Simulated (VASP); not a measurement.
# Na3Bi (P6_3/mmc) in VASP: single point with PBE

Aim: the single point of Na3Bi with PBE.

Everything below comes from runs of VASP 6.6.1. Logs are shortened: lines on timing, memory, paths and dates and some standing lists are left out, and cuts for length are marked.

## 1. The structure

It takes space group P6_3/mmc (No. 194, hexagonal). The conventional cell has a = 5.448 Å, b = 5.448 Å, c = 9.655 Å, α = 90.00°, β = 90.00°, γ = 120.00°. Na (site symmetry -6m2) has 3 Bi at 3.15 Å and 6 Na at 3.53 Å as nearest neighbours. Na (site symmetry 3m) is surrounded by 4 Bi at 3.22 to 3.53 Å and 7 Na at 3.22 to 3.53 Å. Bi (site symmetry -6m2) has 11 Na at 3.15 to 3.53 Å as nearest neighbours.

## 2. Single point, PBE

Input file INCAR:

```
SYSTEM = Na3Bi
PREC = Accurate ; ENCUT = 520
EDIFF = 1E-6 ; ISMEAR = 0
SIGMA = 0.1 ; LREAL = .FALSE.
LASPH = .TRUE. ; NELM = 100
ALGO = Fast ; ISIF = 2
LWAVE = .FALSE. ; LCHARG = .FALSE.
GGA = PE ; NBANDS = 46
```

Input file KPOINTS:

```
Automatic mesh
0
G
  6 6 2
  0 0 0
```

Input file POSCAR:

```
Na3Bi
1.0
    5.4480000000      0.0000000000      0.0000000000
   -2.7240000000      4.7181063998      0.0000000000
    0.0000000000      0.0000000000      9.6550000000
Na Bi
6 2
Direct
    0.0000000000      0.0000000000      0.2500000000
    0.0000000000      0.0000000000      0.7500000000
    0.3333333333      0.6666666667      0.5830000000
    0.6666666667      0.3333333333      0.0830000000
    0.3333333333      0.6666666667      0.9170000000
    0.6666666667      0.3333333333      0.4170000000
    0.3333333333      0.6666666667      0.2500000000
    0.6666666667      0.3333333333      0.7500000000
```

Potentials or basis: VASP PAW PBE potentials, release 64 (Na_pv, Bi_d).

Started as:

```
cat potpaw_PBE.64/Na_pv/POTCAR potpaw_PBE.64/Bi_d/POTCAR > POTCAR
mpirun -np 1 vasp_std > vasp.out
```

OUTCAR:

```text
SYSTEM = Na3Bi
   PREC = Accurate
   ENCUT = 520
   EDIFF = 1E-6
   ISMEAR = 0
   LREAL = .FALSE.
   LASPH = .TRUE.
   NELM = 100
   ISIF = 2
   GGA = PE

 ion  position               nearest neighbor table
   1  0.000  0.000  0.250-   7 3.15   7 3.15   7 3.15
   2  0.000  0.000  0.750-   8 3.15   8 3.15   8 3.15
   3  0.333  0.667  0.583-   7 3.22
   4  0.667  0.333  0.083-   8 3.22
   5  0.333  0.667  0.917-   7 3.22
   6  0.667  0.333  0.417-   8 3.22
   7  0.333  0.667  0.250-   1 3.15   1 3.15   1 3.15   5 3.22   3 3.22
   8  0.667  0.333  0.750-   2 3.15   2 3.15   2 3.15   6 3.22   4 3.22

  LATTYP: Found a hexagonal cell.
 ALAT       =     5.4480000000
 C/A-ratio  =     1.7722099853

  Lattice vectors:

 A1 = (   5.4480000000,   0.0000000000,   0.0000000000)
 A2 = (  -2.7240000000,   4.7181063998,   0.0000000000)
 A3 = (   0.0000000000,   0.0000000000,   9.6550000000)

Analysis of symmetry for initial positions (statically):
=====================================================================
 Subroutine PRICEL returns:
 Original cell was already a primitive cell.

 Routine SETGRP: Setting up the symmetry group for a
 hexagonal supercell.

 Subroutine GETGRP returns: Found 24 space group operations
 (whereof 12 operations were pure point group operations)
 out of a pool of 24 trial point group operations.

The static configuration has the point symmetry D_3d.
 The point group associated with its full space group is D_6h.

Analysis of symmetry for dynamics (positions and initial velocities):
=====================================================================
 Subroutine PRICEL returns:
 Original cell was already a primitive cell.

 Routine SETGRP: Setting up the symmetry group for a
 hexagonal supercell.

 Subroutine GETGRP returns: Found 24 space group operations
 (whereof 12 operations were pure point group operations)
 out of a pool of 24 trial point group operations.

The dynamic configuration has the point symmetry D_3d.
 The point group associated with its full space group is D_6h.

 Subroutine INISYM returns: Found 24 space group operations
 (whereof 12 operations are pure point group operations),
 and found     1 'primitive' translations

----------------------------------------------------------------------------------------

                                     Primitive cell

  volume of cell :     248.1745

  direct lattice vectors                    reciprocal lattice vectors
     5.448000000  0.000000000  0.000000000     0.183553598  0.105974719  0.000000000
    -2.724000000  4.718106400  0.000000000     0.000000000  0.211949438  0.000000000
     0.000000000  0.000000000  9.655000000     0.000000000  0.000000000  0.103573278

  length of vectors
     5.448000000  5.448000000  9.655000000     0.211949438  0.211949438  0.103573278

  position of ions in fractional coordinates (direct lattice)
     0.000000000  0.000000000  0.250000000
     0.000000000  0.000000000  0.750000000
     0.333333333  0.666666667  0.583000000
     0.666666667  0.333333333  0.083000000
     0.333333333  0.666666667  0.917000000
     0.666666667  0.333333333  0.417000000
     0.333333333  0.666666667  0.250000000
     0.666666667  0.333333333  0.750000000

  ion indices of the primitive-cell ions
   primitive index   ion index
                 1           1
                 2           2
                 3           3
                 4           4
                 5           5
                 6           6
                 7           7
                 8           8

----------------------------------------------------------------------------------------

 KPOINTS: Automatic mesh

Automatic generation of k-mesh.
 Grid dimensions read from file:
 generate k-points for:    6    6    2

 Generating k-lattice:

  Cartesian coordinates                     Fractional coordinates (reciprocal lattice)
     0.030592266  0.017662453  0.000000000     0.166666667  0.000000000  0.000000000
     0.000000000  0.035324906  0.000000000     0.000000000  0.166666667  0.000000000
     0.000000000  0.000000000  0.051786639     0.000000000  0.000000000  0.500000000

  Length of vectors
     0.035324906  0.035324906  0.051786639

  Shift w.r.t. Gamma in fractional coordinates (k-lattice)
     0.000000000  0.000000000  0.000000000

 Subroutine IBZKPT returns following result:
 ===========================================

 Found     14 irreducible k-points:

 Following reciprocal coordinates:
            Coordinates               Weight
  0.000000  0.000000  0.000000      1.000000
  0.166667  0.000000  0.000000      6.000000
  0.333333  0.000000  0.000000      6.000000
  0.500000  0.000000  0.000000      3.000000
  0.166667  0.166667  0.000000      6.000000
  0.333333  0.166667  0.000000     12.000000
  0.333333  0.333333  0.000000      2.000000
  0.000000  0.000000  0.500000      1.000000
  0.166667  0.000000  0.500000      6.000000
  0.333333  0.000000  0.500000      6.000000
  0.500000  0.000000  0.500000      3.000000
  0.166667  0.166667  0.500000      6.000000
  0.333333  0.166667  0.500000     12.000000
  0.333333  0.333333  0.500000      2.000000
   k-points           NKPTS =     14   k-points in BZ     NKDIM =     14   number of bands    NBANDS=     46
   number of dos      NEDOS =    301   number of ions     NIONS =      8
   total plane-waves  NPLWV = 127008
   dimension x,y,z NGX =    42 NGY =   42 NGZ =   72
   dimension x,y,z NGXF=    84 NGYF=   84 NGZF=  144
   ions per type =               6   2
   NGX,Y,Z   is equivalent  to a cutoff of  12.82, 12.82, 12.40 a.u.
   NGXF,Y,Z  is equivalent  to a cutoff of  25.63, 25.63, 24.79 a.u.
 SYSTEM =  Na3Bi
   PREC   = accura    normal or accurate (medium, high low for compatibility)
   ISTART =      0    job   : 0-new  1-cont  2-samecut
   ICHARG =      2    charge: 1-file 2-atom 10-const
   ISPIN  =      1    spin polarized calculation?
   LNONCOLLINEAR =      F non collinear calculations
   LSORBIT =      F    spin-orbit coupling
   LASPH  =      T    aspherical Exc in radial PAW
   ENCUT  =  520.0 eV  38.22 Ry    6.18 a.u.  10.13 10.13 17.95*2*pi/ulx,y,z
   NELM   =    100;   NELMIN=  2; NELMDL= -5     # of ELM steps
   EDIFF  = 0.1E-05   stopping-criterion for ELM
   LREAL  =      F    real-space projection
   EDIFFG = 0.1E-04   stopping-criterion for IOM
   NSW    =      0    number of steps for IOM
   IBRION =     -1    ionic relax: 0-MD 1-quasi-New 2-CG
   NFREE  =      0    steps in history (QN), initial steepest desc. (CG)
   ISIF   =      2    stress and relaxation
   ISYM   =      2    0-nonsym 1-usesym 2-fastsym
   POTIM  = 0.5000    time-step for ionic-motion
   TEBEG  =    0.0;   TEEND  =   0.0 temperature during run
   PSTRESS=    0.0 pullay stress
   NELECT =      72.0000    total number of electrons
   NUPDOWN=      -1.0000    fix difference up-down
   EMIN   =  10.00;   EMAX   =-10.00  energy-range for DOS
   EFERMI =   0.00;   METHOD = LEGACY
   ISMEAR =     0;   SIGMA  =   0.10  broadening in eV -4-tet -1-fermi 0-gaus
   EFERMI_NEDOS =   21; number of points for ismear=-14 and -15
   IALGO  =     68    algorithm
   IMIX   =      4    mixing-type and parameters
     AMIX     =   0.40;   BMIX     =  1.00
     AMIX_MAG =   1.60;   BMIX_MAG =  1.00
  volume/ion in A,a.u.               =      31.02       209.35
  Fermi-wavevector in a.u.,A,eV,Ry     =   1.083760  2.048010 15.980542  1.174537
  Thomas-Fermi vector in A             =   2.219834
   LORBIT       =      0    0 simple, 1 ext, 2 COOP (PROOUT), +10 PAW based schemes
   GGA     = PE    functional components
   LHFCALC =     F    Hartree Fock is set to
   AEXX    =    0.0000 exact exchange contribution
   IVDW    =     0    specifies the selected vdW correction
   LEPSILON=     F    determine dielectric tensor
   LRPA    =     F    only Hartree local field effects (RPA)
 non-spin polarized calculation
 RMM-DIIS sequential band-by-band and
 Gauss-broadening in eV      SIGMA  =   0.10
  energy-cutoff  :      520.00
  volume of cell :      248.17
 maximum number of plane-waves:      6706
 NGX is ok and might be reduce to    42
   NGX = 21   NGY = 21   NGZ = 35

 number of electron      71.9999987 magnetization

 Free energy of the ion-electron system (eV)
  ---------------------------------------------------
  ext. energy  EPLUGINS =         0.00000000
  ---------------------------------------------------
  free energy    TOTEN  =       -18.75624462 eV

  energy without entropy =      -18.75308171  energy(sigma->0) =      -18.75466316

 E-fermi :   1.7925     XC(G=0):  -7.6501

 val. band max:        1.7509506360   @ k =   0.0000   0.0000   0.0000
 cond. band min:       2.6845264969   @ k =   0.1667   0.0000   0.0000
 fundamental gap:      0.9335758609
 Fermi energy:         1.7925335668

 k-point     1 :       0.0000    0.0000    0.0000
  band No.  band energies     occupation
      1     -22.4538      2.00000
      2     -22.4518      2.00000
      3     -22.4518      2.00000
      4     -22.4480      2.00000
      5     -22.4466      2.00000
      6     -22.4466      2.00000
[... 38 lines left out ...]
     45       6.6151      0.00000
     46       6.6157      0.00000

 k-point     2 :       0.1667    0.0000    0.0000
  band No.  band energies     occupation
      1     -22.4545      2.00000
      2     -22.4534      2.00000
      3     -22.4523      2.00000
      4     -22.4471      2.00000
      5     -22.4464      2.00000
      6     -22.4460      2.00000
[... 38 lines left out ...]
     45       5.9738      0.00000
     46       6.4231      0.00000

 k-point     3 :       0.3333    0.0000    0.0000
  band No.  band energies     occupation
      1     -22.4563      2.00000
      2     -22.4550      2.00000
      3     -22.4534      2.00000
      4     -22.4480      2.00000
      5     -22.4458      2.00000
      6     -22.4428      2.00000
[... 528 lines left out ...]
     45       7.2730      0.00000
     46       7.2730      0.00000

 k-point    14 :       0.3333    0.3333    0.5000
  band No.  band energies     occupation
      1     -22.4543      2.00000
      2     -22.4543      2.00000
      3     -22.4523      2.00000
      4     -22.4523      2.00000
      5     -22.4462      2.00000
      6     -22.4462      2.00000
[... 38 lines left out ...]
     45       6.8349      0.00000
     46       6.8349      0.00000

------------------------ aborting loop because EDIFF is reached ----------------------------------------

  FORCE on cell =-STRESS in cart. coord.  units (eV):
  Direction    XX          YY          ZZ          XY          YZ          ZX
  --------------------------------------------------------------------------------------
  -------------------------------------------------------------------------------------
  Total        0.5031465      0.5031465      0.6973102      0.0000000      0.0000000      0.0000000
  in kB        3.2482386      3.2482386      4.5017306      0.0000000      0.0000000      0.0000000
  external PRESSURE =       3.6660693 kB  Pullay stress =       0.0000000 kB

 VOLUME and BASIS-vectors are now :
 -----------------------------------------------------------------------------
  energy-cutoff  :      520.00
  volume of cell :      248.17
      direct lattice vectors                 reciprocal lattice vectors
     5.448000000  0.000000000  0.000000000     0.183553598  0.105974719  0.000000000
    -2.724000000  4.718106400  0.000000000     0.000000000  0.211949438  0.000000000
     0.000000000  0.000000000  9.655000000     0.000000000  0.000000000  0.103573278

 POSITION                                       TOTAL-FORCE (eV/Angst)
 -----------------------------------------------------------------------------------
      0.00000      0.00000      2.41375         0.000000      0.000000      0.000000
      0.00000      0.00000      7.24125         0.000000     -0.000000      0.000000
     -0.00000      3.14540      5.62886        -0.000000     -0.000000     -0.013058
      2.72400      1.57270      0.80136         0.000000      0.000000     -0.013058
     -0.00000      3.14540      8.85364        -0.000000      0.000000      0.013058
      2.72400      1.57270      4.02614         0.000000     -0.000000      0.013058
     -0.00000      3.14540      2.41375         0.000000     -0.000000      0.000000
      2.72400      1.57270      7.24125        -0.000000      0.000000      0.000000
 -----------------------------------------------------------------------------------
    total drift:                               -0.000000      0.000000      0.000000

  FREE ENERGIE OF THE ION-ELECTRON SYSTEM (eV)
  ---------------------------------------------------
  free  energy   TOTEN  =       -18.7562446168 eV

  energy  without entropy=      -18.7530817066  energy(sigma->0) =      -18.75466316
```

Run time: 2.5 min. Hardware: 1 thread of AMD EPYC 7R13 (Zen 3), shared host; peak memory 0.38 GiB.

What came out:

```
Free energy            : -18.7562 eV
Pressure               : 0.4 GPa
Largest force          : 0.013 eV/Å
Band gap on the k mesh : none (metal or under the smearing width)
```

Forces on the atoms (eV/Å):
```
Na   0.000  0.000  0.000
Na   0.000  0.000  0.000
Na   0.000  0.000 -0.013
Na   0.000  0.000 -0.013
Na   0.000  0.000  0.013
Na   0.000  0.000  0.013
Bi   0.000  0.000  0.000
Bi   0.000  0.000  0.000
```

Stress tensor (GPa, compression positive):
```
0.32 0.00 0.00
0.00 0.32 0.00
0.00 0.00 0.45
```

Levels at points of the mesh, in eV from the Fermi level:
```
           k point  band 32  band 33  band 34  band 35  band 36  band 37  band 38  band 39  band 40  band 41
(0.00, 0.00, 0.00)    -0.27    -0.26    -0.22    -0.22    -0.04    -0.04     1.31     3.50     3.61     3.61
(0.50, 0.00, 0.00)    -1.98    -1.35    -0.78    -0.77    -0.37     1.61     1.72     1.74     3.47     3.81
(0.00, 0.00, 0.50)    -1.76    -0.13    -0.13    -0.13    -0.13     1.13     1.13     3.42     3.42     3.69
(0.50, 0.00, 0.50)    -2.26    -0.77    -0.77    -0.59    -0.59     1.18     1.18     2.68     2.68     4.02
```

Caveat: spin-orbit coupling is left out, which moves the levels of the heavy elements.
